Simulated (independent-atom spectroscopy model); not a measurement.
**Electron backscattering and penetration of Rb₂NbCuSe₄**

Material: Rb₂NbCuSe₄, density 4.326 g/cm³ (from a cell in the Crystallography Open Database). Monte Carlo simulation with 6000 electron tracks, free-atom Dirac elastic cross sections and the Joy-Luo stopping power; no straggling, secondaries or channelling.

Input settings:

```yaml
task: "sem"
elements: ["Rb", "Nb", "Cu", "Se"]
counts: [2, 1, 1, 4]
density: 4.326   # g/cm^3
beam_energy: [2, 7, 10]   # keV
tilt: 70   # deg
```

Beam tilt 70° from the normal.

| beam (keV) | backscatter coefficient | mean exit energy / beam energy | depth holding 99 % of tracks (nm) | median deposition depth (nm) | radius holding 90 % of exits (nm) |
| --- | --- | --- | --- | --- | --- |
| 2 | 0.58 | 0.76 | 52 | 11 | 34 |
| 7 | 0.60 | 0.81 | 350 | 83 | 220 |
| 10 | 0.61 | 0.82 | 600 | 150 | 370 |

Run: 0.47 s of CPU time on 1 thread of Intel(R) Xeon(R) Processor @ 2.60GHz (shared host), peak memory 0.87 GiB.
